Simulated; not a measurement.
A relaxed cell of CdTe is given with its symmetry left out. It was relaxed at this level from a Materials Project cell.

These are results of DFT PBE, scalar-relativistic, plane waves, PAW, not measurements. Cutoff 420 eV, Γ-centred mesh, Gaussian smearing, no spin polarisation.

```xyz
4
Lattice="4.6767 0.0000 0.0000 -2.3384 4.0502 0.0000 0.0000 0.0000 7.6655" Properties=species:S:1:pos:R:3 pbc="T T T"
Cd    0.0000    2.7001    0.0017
Cd    2.3384    1.3501    3.8344
Te    0.0000    2.7001    2.8729
Te    2.3384    1.3501    6.7056
```

Formation energies are uncorrected and refer to the elements' standard structures at the same level.

Task: What space group does it have?

Result: P6_3mc (No. 186), the wurtzite type. Conventional cell: a = 4.677 Å, c = 7.665 Å. Cd is surrounded by 4 Te at 2.87 Å; Te is surrounded by 4 Cd at 2.87 Å.

Task: How far does it lie from the elements in energy?

Result: −0.459 eV/atom. It lies below the elements, which doesn't yet make it stable against other compounds or structures.

Task: Is it a metal?

Result: No, the gap on the 6×6×4 mesh is 0.61 eV.

The last run used a 6×6×4 mesh (in the run's order of axes) for its 4-atom cell and Gaussian smearing of 0.02 eV. Spin–orbit coupling, which can matter for Te, is left out. Kohn–Sham gaps at this level usually fall short of measured ones. The missing spin–orbit coupling can work the other way here. The reference form of Te is held partly by dispersion forces, which this level lacks. A later test with randomly moved atoms came back to the same energy, though modes that don't fit the test's cell weren't probed.

Wall time of the runs with 4 atoms in the input, where recorded: PBE single point, 29 s; PBE cell relaxation, 2.3 min. They ran on one thread of Intel Xeon at 2.5 GHz (Skylake/Cascade Lake). Launch command: `dft run input.yaml --threads 1 --pin off --max-ram 2560MiB --backend cpu --events-out ev --progress --plain --runs-dir out`. The times give a sense of scale, and aren't a controlled comparison. The hosts were shared with other jobs. The program was a development build.
